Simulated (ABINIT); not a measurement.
A run of ABINIT 10.8.3 (patched build) is set up as follows.

run.abi

```
# Datasets: ground state, then fixed potential
ndtset 2

# Pseudopotentials
pp_dirpath "./"
pseudos "Rh.upf, Ti.upf"

# Structure
acell 3*1.0 Angstrom
rprim
     3.1152020000     0.0000000000     0.0000000000
     0.0000000000     3.1152020000     0.0000000000
     0.0000000000     0.0000000000     3.1152020000
ntypat 2
znucl 45 22
natom 2
typat 1 2
xred
     0.0000000000     0.0000000000     0.0000000000
     0.5000000000     0.5000000000     0.5000000000

# Plane-wave basis
ecut 44.0

# Exchange and correlation
ixc -116133

# Bands and occupations
occopt 3
tsmear 0.05 eV

# SCF cycle
nstep 100

# Output
iomode 3
prtwf 0
prteig 0
prtebands 0
enunit 1
prtden1 1

# Dataset 1
kptopt1 1
ngkpt1 9 9 9
nshiftk1 1
shiftk1 0.0 0.0 0.0
nband1 19
tolvrs1 1.0e-10

# Dataset 2: bands along G-X-M-G-R-X
iscf2 -2
getden2 1
nband2 25
nbdbuf2 4
tolwfr2 1.0e-11
kptopt2 -5
ndivsm2 6
prteig2 1
kptbounds2
     0.0000000000     0.0000000000     0.0000000000
     0.0000000000     0.5000000000     0.0000000000
     0.5000000000     0.5000000000     0.0000000000
     0.0000000000     0.0000000000     0.0000000000
     0.5000000000     0.5000000000     0.5000000000
     0.0000000000     0.5000000000     0.0000000000
```

Potentials or basis: PseudoDojo NC SR PBEsol v0.4.1 standard.

Command:

```bash
$ abinit run.abi > log 2>&1
```

Q: Predict the pressure.

A: -7.9 GPa.

Q: What does it give for the band gap on the k mesh?

A: None (metal or under the smearing width).

Levels at the corners of the path, in eV from the Fermi level:
```tsv
point	band 12	band 13	band 14	band 15	band 16	band 17
Γ	-2.35	-2.35	-2.35	0.75	0.75	2.43
X	-2.65	-2.65	-1.71	-1.13	0.27	0.27
M	-3.63	-0.86	-0.09	0.62	0.62	1.15
Γ	-2.35	-2.35	-2.35	0.75	0.75	2.43
R	-1.83	-1.83	-1.83	-0.80	-0.80	2.38
X	-2.65	-2.65	-1.71	-1.13	0.27	0.27
```

Timing: the PBEsol band structure behind this (2 atoms in its input) needed 2.1 min of wall time on one thread of Arm Neoverse V1. The host was shared, so the time is rough.
